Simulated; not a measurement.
**Straining ScCu**

The calculation used DFT PBE, scalar-relativistic, plane waves, PAW. (420 eV cutoff, 14×14×14 k-mesh, Gaussian smearing of 0.10 eV, no spin polarisation)

Starting point, cell and atoms relaxed:

```xyz
2
Lattice="3.2587 0.0000 0.0000 0.0000 3.2587 0.0000 0.0000 0.0000 3.2587" Properties=species:S:1:pos:R:3 pbc="T T T"
Sc    1.6293    1.6293    1.6293
Cu    0.0000    0.0000    0.0000
```

Deformation: biaxial strain in the a-b plane, with the length and tilt of c and the atoms relaxed, all within the symmetry that the strain leaves. Energies are extrapolated to zero smearing. Stress is positive in compression, on the Cartesian axes of the cell above.

```tsv
strain (%)	ΔE (meV/atom)	a (Å)	b (Å)	c (Å)	σxx (GPa)	σyy (GPa)	σzz (GPa)
-3.0	?	3.161	3.161	?	?	?	?
-2.0	5.6	3.193	3.193	3.330	2.57	2.57	-0.01
-1.0	1.3	3.226	3.226	3.294	1.25	1.25	0.00
+0.0	0.0	3.259	3.259	3.259	0.00	0.00	0.00
+1.0	?	3.291	3.291	?	?	?	?
+2.0	5.2	3.324	3.324	3.194	-2.48	-2.48	-0.02
+3.0	12.1	3.356	3.356	3.168	-3.82	-3.82	-0.02
```

(1) Fill in the row at -3.0 %.

(2) Fill in the row at +1.0 %.

Answers

(1) ΔE 12.7 meV/atom; c 3.368 Å; σxx 3.86 GPa; σyy 3.86 GPa; σzz -0.02 GPa.

(2) ΔE 1.3 meV/atom; c 3.224 Å; σxx -1.20 GPa; σyy -1.20 GPa; σzz 0.00 GPa.

Wall times with 2 atoms in the input, where recorded: PBE single point, 3.5 s; PBE cell relaxation (6 runs), 38 to 39 s each. They ran on one thread (processor not recorded). This isn't a like-for-like benchmark. The program was a development build.
